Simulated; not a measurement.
Input file:

```yaml
crystal:
  lattice:
    - [2.9352590304, 0.0, 0.0]
    - [0.0, 2.9352590304, 0.0]
    - [0.0, 0.0, 2.9352590304]
  atoms:
    - { symbol: V, position: [0.5, 0.5, 0.5], spin: 1.02 }
    - { symbol: Ru, position: [0.0, 0.0, 0.0], spin: -0.23 }
basis:
  ecutwfc: 500
kpoints:
  mp_grid: { grid: [14, 14, 14] }
hamiltonian:
  xc: r2scan
scf:
  occupations: { method: gaussian, width: 0.1 }
output:
  forces: true
  stress: true
  eigenvalues: true
  populations: true
magnetization:
  spin_polarized: true
```

Run as
```bash
dft run input.yaml --threads 1 --pin off --max-ram 2560MiB --backend cpu --events-out ev --progress --plain --runs-dir out
```

All numbers below come from DFT r2SCAN, scalar-relativistic, plane waves, PAW.

From the run's log, abridged:

```
Pseudopotentials: kind: paw
Pseudopotential: V, paw, valence charge 13, recommended cutoff 500 eV (meta_gga)
Pseudopotential: Ru, paw, valence charge 16, recommended cutoff 500 eV (meta_gga)
Functional definition: r2SCAN
Crystal: 2 atoms, lattice volume = 25.289 Å³
Basis set: ecut = 500 eV, 619 PW (Γ), exchange–correlation on 96×96×96 points (64 copies of the dense FFT grid, shifted against one another)
Bands: 20, of which v1, the nominal top of the filled ones, is band 15 counted from 1 (14 counted from 0)
Symmetry: 48 space group operations
Space group: Pm-3m (ITA 221), of the structure as read, at distance tolerance 2.9e-5 Å
Magnetic group: BNS 221.92 (UNI 1594), of the structure as read, at distance tolerance 2.9e-5 Å
k-points: 120 of 2744
Initial density: superposition of atomic densities (chi_scale 0.1, normalization cell)
Starting moments: Σ|m| = 1.25 μB on 2 of 2 sites
Initial wavefunctions: pseudopotential atomic-orbital guess
Functional: x = r2scan, c = r2scan; τ floored in thin density (d = 2e-4 eV/Å³)
SCF iter   1: F=—  HF=-8810.061499 eV  |F-HF|=—  |Δ(HF+E_count)|=         —  Δρ=6.82e-2 (↑6.82e-2 ↓6.17e-2) dr2=3.75e0  dr2_τ=3.07e-2  dr2_m=2.65e-2  M=0.665 μB ∫|m|=0.971 μB  β_m=1.00  ethr=3.10e-3  ⟨swp⟩=5.0  Hψ=18950  notcnv=0
Mixer restart at iter 1: flushing history
SCF iter   2: F=—  HF=-8808.561041 eV  |F-HF|=—  |Δ(HF+E_count)|=    1.50e0  Δρ=4.15e-2 (↑4.08e-2 ↓4.15e-2) dr2=1.54e0  dr2_τ=1.16e-2  dr2_m=7.30e-4  M=0.668 μB ∫|m|=0.991 μB  β_m=0.82  ethr=3.10e-3  ⟨swp⟩=2.7  Hψ=9745  notcnv=0  defer=217  κ⁻¹=1.0e0(r=1)
SCF iter   3: F=—  HF=-8808.210824 eV  |F-HF|=—  |Δ(HF+E_count)|=   3.50e-1  Δρ=1.08e-2 (↑1.08e-2 ↓1.07e-2) dr2=3.70e-2  dr2_τ=2.08e-3  dr2_m=2.77e-3  M=0.693 μB ∫|m|=1.012 μB  β_m=1.00  ethr=3.10e-3  ⟨swp⟩=2.0  Hψ=8800  notcnv=0  defer=217  κ⁻¹=5.1e-2(r=2)
SCF iter   4: F=—  HF=-8808.269983 eV  |F-HF|=—  |Δ(HF+E_count)|=         —  Δρ=6.70e-3 (↑6.70e-3 ↓6.44e-3) dr2=1.28e-2  dr2_τ=5.02e-4  dr2_m=8.66e-5  M=0.709 μB ∫|m|=1.009 μB  β_m=1.00  ethr=1.28e-4  ⟨swp⟩=2.2  Hψ=8389  notcnv=0  defer=200
Mixer restart at iter 4: flushing history
SCF iter   5: F=—  HF=-8808.290944 eV  |F-HF|=—  |Δ(HF+E_count)|=   2.10e-2  Δρ=4.69e-3 (↑4.69e-3 ↓4.51e-3) dr2=6.21e-3  dr2_τ=2.60e-4  dr2_m=2.51e-5  M=0.715 μB ∫|m|=1.011 μB  β_m=1.00  ethr=4.40e-5  ⟨swp⟩=2.0  Hψ=5821  notcnv=0  defer=201  κ⁻¹=1.0e0(r=1)
SCF iter   6: F=—  HF=-8808.315209 eV  |F-HF|=—  |Δ(HF+E_count)|=   2.43e-2  Δρ=1.19e-3 (↑1.19e-3 ↓7.35e-4) dr2=3.85e-4  dr2_τ=1.03e-5  dr2_m=5.24e-5  M=0.731 μB ∫|m|=1.029 μB  β_m=1.00  ethr=2.14e-5  ⟨swp⟩=2.0  Hψ=9260  notcnv=0  defer=201  κ⁻¹=5.9e-3(r=2)
SCF iter   7: F=—  HF=-8808.315638 eV  |F-HF|=—  |Δ(HF+E_count)|=   4.29e-4  Δρ=9.02e-4 (↑9.02e-4 ↓6.08e-4) dr2=2.10e-4  dr2_τ=6.18e-6  dr2_m=3.05e-5  M=0.732 μB ∫|m|=1.038 μB  β_m=1.00  ethr=1.33e-6  ⟨swp⟩=1.6  Hψ=5439  notcnv=0  defer=201  κ⁻¹=4.0e-3(r=3)
SCF iter   8: F=—  HF=-8808.316064 eV  |F-HF|=—  |Δ(HF+E_count)|=   4.27e-4  Δρ=2.45e-4 (↑1.95e-4 ↓2.45e-4) dr2=1.08e-5  dr2_τ=4.10e-7  dr2_m=1.63e-6  M=0.737 μB ∫|m|=1.057 μB  β_m=1.00  ethr=7.23e-7  ⟨swp⟩=2.1  Hψ=6999  notcnv=0  defer=201  κ⁻¹=5.3e-4(r=4)
SCF iter   9: F=—  HF=-8808.316098 eV  |F-HF|=—  |Δ(HF+E_count)|=   3.31e-5  Δρ=1.75e-4 (↑1.66e-4 ↓1.75e-4) dr2=3.50e-6  dr2_τ=2.91e-7  dr2_m=3.08e-6  M=0.737 μB ∫|m|=1.057 μB  β_m=1.00  ethr=3.74e-8  ⟨swp⟩=2.0  Hψ=7331  notcnv=0  defer=201  κ⁻¹=1.3e-4(r=5)
SCF iter  10: F=—  HF=-8808.316127 eV  |F-HF|=—  |Δ(HF+E_count)|=   2.93e-5  Δρ=6.58e-5 (↑6.00e-5 ↓6.58e-5) dr2=9.98e-7  dr2_τ=5.54e-8  dr2_m=2.57e-7  M=0.736 μB ∫|m|=1.051 μB  β_m=1.00  ethr=1.21e-8  ⟨swp⟩=2.0  Hψ=8051  notcnv=0  defer=201  κ⁻¹=6.3e-5(r=6)
SCF iter  11: F=—  HF=-8808.316128 eV  |F-HF|=—  |Δ(HF+E_count)|=   1.25e-6  Δρ=2.22e-5 (↑2.22e-5 ↓1.06e-5) dr2=3.81e-8  dr2_τ=3.97e-9  dr2_m=4.41e-8  M=0.736 μB ∫|m|=1.049 μB  β_m=1.00  ethr=3.44e-9  ⟨swp⟩=2.0  Hψ=8042  notcnv=0  defer=201  κ⁻¹=1.4e-5(r=7)
SCF iter  12: F=—  HF=-8808.316128 eV  |F-HF|=—  |Δ(HF+E_count)|=   9.96e-8  Δρ=1.58e-5 (↑1.56e-5 ↓1.58e-5) dr2=1.49e-8  dr2_τ=3.64e-9  dr2_m=4.45e-8  M=0.736 μB ∫|m|=1.049 μB  β_m=1.00  ethr=1.31e-10  ⟨swp⟩=2.0  Hψ=8333  notcnv=0  defer=201  κ⁻¹=1.2e-6(r=8)
SCF iter  13: F=—  HF=-8808.316128 eV  |F-HF|=—  |Δ(HF+E_count)|=   2.37e-7  Δρ=1.34e-5 (↑1.34e-5 ↓1.20e-5) dr2=9.16e-9  dr2_τ=2.26e-9  dr2_m=2.91e-8  M=0.736 μB ∫|m|=1.050 μB  β_m=1.00  ethr=5.14e-11  ⟨swp⟩=2.0  Hψ=8332  notcnv=0  defer=201  κ⁻¹=2.1e-7(r=8)
SCF iter  14: F=—  HF=-8808.316128 eV  |F-HF|=—  |Δ(HF+E_count)|=   2.29e-7  Δρ=2.59e-6 (↑2.59e-6 ↓2.17e-6) dr2=2.16e-9  dr2_τ=1.03e-10  dr2_m=1.46e-10  M=0.737 μB ∫|m|=1.051 μB  β_m=1.00  ethr=3.16e-11  ⟨swp⟩=2.9  Hψ=9860  notcnv=0  defer=201  κ⁻¹=3.6e-6(r=8)
SCF iter  15: F=—  HF=-8808.316128 eV  |F-HF|=—  |Δ(HF+E_count)|=   7.34e-8  Δρ=1.55e-5 (↑1.55e-5 ↓7.89e-6) dr2=2.26e-8  dr2_τ=2.07e-9  dr2_m=3.15e-8  M=0.737 μB ∫|m|=1.051 μB  β_m=1.00  ethr=7.45e-12  ⟨swp⟩=4.3  Hψ=16817  notcnv=0  κ⁻¹=3.1e-7(r=8)
SCF iter  16: F=—  HF=-8808.316128 eV  |F-HF|=—  |Δ(HF+E_count)|=   6.52e-8  Δρ=7.29e-6 (↑7.29e-6 ↓3.58e-6) dr2=5.28e-9  dr2_τ=4.53e-10  dr2_m=6.82e-9  M=0.737 μB ∫|m|=1.051 μB  β_m=1.00  ethr=7.45e-12  ⟨swp⟩=3.0  Hψ=12636  notcnv=0  κ⁻¹=2.6e-6(r=8)
SCF iter  17: F=-8808.316128 eV  HF=-8808.316128 eV  |F-HF|=1.48e-9  |Δ(HF+E_count)|=   1.49e-8  Δρ=3.00e-6 (↑3.00e-6 ↓1.25e-6) dr2=1.16e-9  dr2_τ=7.05e-11  dr2_m=1.04e-9  M=0.737 μB ∫|m|=1.051 μB  ethr=7.45e-12  ⟨swp⟩=3.0  Hψ=11633  notcnv=0
SCF 1 converged in 17 iterations: F = -8808.316128 eV  dr2 = 1.16e-9
this state was not tested for a lower state beside it, because the mixer in use, unlike msr1, does not test its closes by its own steps (another_mixer; see scf.mixing.algorithm and scf.lower_state_search)
SCF converged after 17 iterations
Magnetization: 0.7366 μB (14.8683 up, 14.1317 down)
Absolute magnetization: 1.0509 μB (∫|ρ↑−ρ↓|, with the PAW one-centre terms)
Spin contamination: 0.0411 ħ² per cell (⟨S²⟩ above its minimum at these occupations)
Per-site moments (μB) at R_I (Å): [(0.79875240, 1.04857866), (-0.14267527, 1.04857866)]
Free energy (F): -8808.316128 eV
Harris-Foulkes:  -8808.316128 eV  (|F-HF|=1.48e-9)
Internal energy: -8808.307217 eV  (E = F + TS)
E sigma→0 (E₀):  -8808.311673 eV
Entropy (-TS):   -0.008912 eV (-4.456 meV/atom)
Fermi energy:    22.327654 eV
--- Per-component energies (eV) ---
  E_band       = -194.387993
  E_kinetic    = 855.098909
  E_local      = -2050.153304  (includes V_loc(G=0)·N_el)
  E_nonlocal   = 296.716755
  E_hartree    = 779.977512
  E_xc         = -313.041986
  E_vxc        = -454.415210  (∫ρ·V_xc dr)
  E_paw        = -4600.233940  (= ΣΔE_a)
  E_vpaw       = -432.879373  (= ΣTr[D̂ρ^β])
  E_aug_tail   = 0.000258  (compensation charges beyond the density's cutoff)
  E_vtau       = 31.288739  (kinetic-family band-sum trace: ∫τ·v_τ [+ j·A + Jᵃ·Aᵃ] dr)
  E_ewald      = -3776.094683
  E_core_change = -0.576737  (= ΣΔE_core)
  E_smearing   = -0.008912  (= −TS)
--- Forces (eV/Å), atoms counted from 1 ---
  atom   1  V      0.00000000     0.00000000     0.00000000
  atom   2  Ru     0.00000000     0.00000000     0.00000000
--- Stress (GPa, compression-positive) ---
       17.871557       0.000000       0.000000
        0.000000      17.871557       0.000000
        0.000000       0.000000      17.871557
  P = ⅓ Tr σ = 17.8716 GPa (178.716 kbar)
--- Band table (eV; the first three rows and the last of 240) ---
  k-point 0 ↑: bands = ["-53.1242", "-45.5565", "-22.2680", "-22.2680", "-22.2680", "-18.1289", "-18.1289", "-18.1289", "13.5569", "15.8996", "15.8996", "19.8548", "19.8548", "19.8548", "23.0532", "23.0532", "24.5156", "24.5156", "24.5156", "32.4159"]
  k-point 1 ↑: bands = ["-53.1228", "-45.5560", "-22.2790", "-22.2650", "-22.2650", "-18.1424", "-18.1308", "-18.1308", "13.6791", "15.9605", "15.9936", "19.8417", "19.8417", "19.9005", "22.9412", "23.0933", "24.3091", "24.3091", "24.4482", "31.9757"]
  k-point 2 ↑: bands = ["-53.1191", "-45.5545", "-22.3096", "-22.2567", "-22.2567", "-18.1801", "-18.1361", "-18.1361", "14.0341", "16.1408", "16.2634", "19.8092", "19.8092", "20.0356", "22.6193", "23.2092", "23.7877", "23.7877", "24.2524", "30.8695"]
  k-point 119 ↓: bands = ["-53.1878", "-44.4383", "-22.5933", "-22.5933", "-22.5933", "-17.2953", "-17.2953", "-17.2953", "17.5084", "17.5084", "17.5084", "20.3917", "20.3917", "20.3917", "22.8371", "22.8371", "24.7534", "24.7534", "32.9463", "32.9463"]
--- Löwdin populations: 2 sites ---
  site symbol q [e]    m [muB]
     0      V     12.6058     0.9240
     1     Ru     16.1420    -0.1908
  spilling = 0.008696 (of n_electrons = 29.000000)
```

Self-consistency was reached.

It took 34 s on 1 thread of Arm Neoverse V1, with other jobs on the host, peak memory 0.47 GiB.

The state reached may not be the lowest one.